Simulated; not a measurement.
Input and command of a plane-wave DFT calculation:

```yaml
crystal:
  lattice:
    - [5.6059105095, 5.6059105095, 5.6059105095]
    - [-5.6059105095, 5.6059105095, -5.6059105095]
    - [-5.6059105095, -5.6059105095, 5.6059105095]
  atoms:
    - { symbol: Sr, position: [0.5, 0.75, 0.75] }
    - { symbol: Be, position: [0.5, 0.5, 0.0] }
    - { symbol: Be, position: [0.75, 0.5, 0.75] }
    - { symbol: Be, position: [0.5, 0.25, 0.25] }
    - { symbol: Be, position: [0.75, 0.25, 0.0] }
    - { symbol: Be, position: [0.0, 0.25, 0.75] }
    - { symbol: Be, position: [0.5, 0.0, 0.5] }
    - { symbol: Be, position: [0.75, 0.0, 0.25] }
    - { symbol: Be, position: [0.0, 0.0, 0.0] }
    - { symbol: Be, position: [0.25, 0.0, 0.75] }
    - { symbol: Be, position: [0.75, 0.75, 0.5] }
    - { symbol: Be, position: [0.0, 0.75, 0.25] }
    - { symbol: Be, position: [0.25, 0.75, 0.0] }
    - { symbol: Be, position: [0.0, 0.5, 0.5] }
    - { symbol: Be, position: [0.25, 0.5, 0.25] }
    - { symbol: Be, position: [0.25, 0.25, 0.5] }
    - { symbol: Te, position: [0.75, 0.0, 0.0] }
    - { symbol: Te, position: [0.75, 0.75, 0.25] }
    - { symbol: Te, position: [0.0, 0.75, 0.0] }
    - { symbol: Te, position: [0.75, 0.5, 0.5] }
    - { symbol: Te, position: [0.0, 0.5, 0.25] }
    - { symbol: Te, position: [0.25, 0.5, 0.0] }
    - { symbol: Te, position: [0.75, 0.25, 0.75] }
    - { symbol: Te, position: [0.0, 0.25, 0.5] }
    - { symbol: Te, position: [0.25, 0.25, 0.25] }
    - { symbol: Te, position: [0.5, 0.25, 0.0] }
    - { symbol: Te, position: [0.0, 0.0, 0.75] }
    - { symbol: Te, position: [0.25, 0.0, 0.5] }
    - { symbol: Te, position: [0.5, 0.0, 0.25] }
    - { symbol: Te, position: [0.25, 0.75, 0.75] }
    - { symbol: Te, position: [0.5, 0.75, 0.5] }
    - { symbol: Te, position: [0.5, 0.5, 0.75] }
  host:
    lattice:
      - [0.0, 2.8029552548, 2.8029552548]
      - [2.8029552548, 0.0, 2.8029552548]
      - [2.8029552548, 2.8029552548, 0.0]
    atoms:
      - { symbol: Be, position: [0.0, 0.0, 0.0] }
      - { symbol: Te, position: [0.75, 0.75, 0.75] }
basis:
  ecutwfc: 420
  xc_grid: 2
kpoints:
  mp_grid: { grid: [2, 2, 2], shift: [0.5, 0.5, 0.5] }
hamiltonian:
  xc: pbesol
scf:
  occupations: { method: gaussian, width: 0.01 }
output:
  forces: true
  stress: false
  eigenvalues: true
  charged_corrections:
    defect_position: [0.5, 0.75, 0.75]
    epsilon: [[8.5625, 0.0, 0.0], [0.0, 8.5625, 0.0], [0.0, 0.0, 8.5625]]
  write_density: true
  write_potential: true
  elf: true
  volumetric_format: npy
relax:
  adjacent_minimum: "off"
  f_tol: 0.025
  max_steps: 45
```

```bash
dft run input.yaml --threads 4 --pin off --max-ram 6144MiB --backend cpu --events-out ev --progress --plain --runs-dir out
```

Processor: AMD EPYC 9R45 96-Core Processor (Zen 5), 4 threads, on a host shared with other jobs.

Problem. Estimate time, memory and problem size.

Solution. About 19 s on 4 threads of AMD EPYC 9R45 96-Core Processor (Zen 5) (shared host), peak memory 1.6 GiB. It solves 180 bands at 2 k points (the mesh reduced by the symmetry that the task leaves, which can be less than the crystal's) with about 13811 plane waves, in 26 SCF iterations over 5 ionic steps.
